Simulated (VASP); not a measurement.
Set up this calculation in VASP 6.6.1, as the native input.

* Task: relaxation of cell and atoms
* Functional: PBE
* Potentials or basis: VASP PAW PBE potentials, release 64 (Nb_sv, H)
* Cutoff: 600 eV
* k mesh: 18 × 18 × 18
* Occupations: gaussian, width 0.1 eV
* Spin: no spin polarisation
* Dipole correction: no
* Further INCAR settings: ALGO = Normal; EDIFF = 1e-06; IBRION = 2; EDIFFG = -0.01; NSW = 100; ISIF = 3

The structure of NbH2 lies in POSCAR:

```
NbH2
1.0
    0.0000000000      2.2845583000      2.2845583000
    2.2845583000      0.0000000000      2.2845583000
    2.2845583000      2.2845583000      0.0000000000
Nb H
1 2
Direct
    0.0000000000      0.0000000000      0.0000000000
    0.2500000000      0.2500000000      0.2500000000
    0.7500000000      0.7500000000      0.7500000000
```

The cell comes from a database or a generator and needn't be the stable form of this composition.

These files were run (other wordings do the same):

INCAR

```
SYSTEM = NbH2
PREC = Accurate
ENCUT = 600
EDIFF = 1E-6
ISMEAR = 0
SIGMA = 0.1
LREAL = .False.
LASPH = .True.
NELM = 80
ALGO = Normal
ISIF = 3
LWAVE = .False.
LCHARG = .False.
GGA = PE
IBRION = 2
NSW = 100
EDIFFG = -0.01
```

KPOINTS

```
regular mesh
0
Gamma
  18 18 18
  0 0 0
```

Potentials or basis: VASP PAW PBE potentials, release 64 (Nb_sv, H).

Run with:

```console
$ cat potpaw_PBE.64/Nb_sv/POTCAR potpaw_PBE.64/H/POTCAR > POTCAR
$ mpirun -np 1 vasp_std > vasp.out
```

Results of the run:

```yaml
Relaxed_volume: 7.88 Å³/atom
Relaxed_cell: a = 3.222 Å, b = 3.222 Å, c = 3.222 Å, α = 60.00°, β = 60.00°, γ = 60.00°
Space_group_after_relaxing_to_0.05_Å: Fm-3m (No. 225)
Energy_gained_by_relaxing: 0.3 meV/atom
Ionic_steps: 3
Pressure_after_relaxing: 0.0 GPa
Band_gap_on_the_k_mesh: none (metal or under the smearing width)
```

Wall time 4.6 min on 1 thread of AMD EPYC 7571, on a shared host, peak memory 0.18 GiB.
